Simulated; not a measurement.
## Density of states of KMnF₃

```
K Mn F
1.0
     4.18690    0.00000    0.00000
     0.00000    4.18690    0.00000
     0.00000    0.00000    4.18690
K Mn F
1 1 3
Direct
  0.50000 0.50000 0.50000
  0.00000 0.00000 0.00000
  0.50000 0.00000 0.00000
  0.00000 0.50000 0.00000
  0.00000 0.00000 0.50000
```

Structure: COD 2102561, as refined from experiment and not relaxed.

Semilocal functionals without U often leave such compounds metallic or with too small a gap, and the real magnetic order may differ.

Other magnetic orders may lie lower; this is the state that the run reached.

Computed with an electronic-structure code, DFT, PBE, all-electron LAPW, scalar-relativistic.

Numerical set-up: a Γ-centred 7×7×7 k mesh, Fermi–Dirac smearing of 0.05 eV, basis error target 1 meV/atom, spin-polarised from start moments Mn2 4 μB, ending with a cell moment of 5.00 μB.

Q: Which of the resolved shells contributes most in the top eV of the valence band?

A: Mn 3d, with 74 % of all states there; F 2p follows with 23 %.

Q: Where is the centre of the filled Mn 3d states between -13 eV and the top of the filled states?

A: -2.67 eV from the valence-band top.

Q: Tabulate the density of states.

A: States per eV and cell, averaged over 0.4 eV, from -5.7 to 3.7 eV, with energies (bin centres) from the valence-band top; empty bins are left out. The partial columns, the largest 3 alone, are projections on Löwdin-orthogonalised atomic shells (those that the program's projection atoms carry: the occupied ones and, for some elements, an empty d or f shell; other empty shells have no column), summed over atoms of an element and both spins. Weights on diffuse s and p shells depend on that basis and aren't pure angular character.
| E (eV) | spin-up | spin-down | F 2p | Mn 3d | K 4s |
| --- | --- | --- | --- | --- | --- |
| -5.6 | 4.27 | 3.47 | 7.42 | 0.19 | 0.03 |
| -5.2 | 4.00 | 5.84 | 9.68 | 0.07 | 0.01 |
| -4.8 | 0.36 | 1.31 | 1.67 | 0.00 | 0.00 |
| -2.8 | 0.30 | 0.00 | 0.01 | 0.30 | 0.00 |
| -2.4 | 3.07 | 0.00 | 0.25 | 2.81 | 0.00 |
| -2.0 | 4.66 | 0.00 | 0.54 | 4.08 | 0.01 |
| -1.6 | 1.35 | 0.00 | 0.11 | 1.18 | 0.00 |
| -1.2 | 0.84 | 0.00 | 0.12 | 0.68 | 0.00 |
| -0.8 | 1.01 | 0.00 | 0.20 | 0.78 | 0.00 |
| -0.4 | 0.88 | 0.00 | 0.22 | 0.64 | 0.00 |
| 0.0 | 0.39 | 0.00 | 0.11 | 0.28 | 0.00 |
| 1.6 | 0.04 | 1.17 | 0.02 | 1.13 | 0.02 |
| 2.0 | 0.08 | 4.80 | 0.19 | 4.54 | 0.05 |
| 2.4 | 0.12 | 2.54 | 0.11 | 2.27 | 0.12 |
| 2.8 | 0.17 | 1.75 | 0.08 | 1.45 | 0.15 |
| 3.2 | 0.21 | 1.27 | 0.11 | 0.99 | 0.16 |
| 3.6 | 0.28 | 1.14 | 0.15 | 0.83 | 0.21 |

The run behind this (5 atoms in its input) took 45 s (wall time) on 2 threads (processor not recorded). The program was a development build.
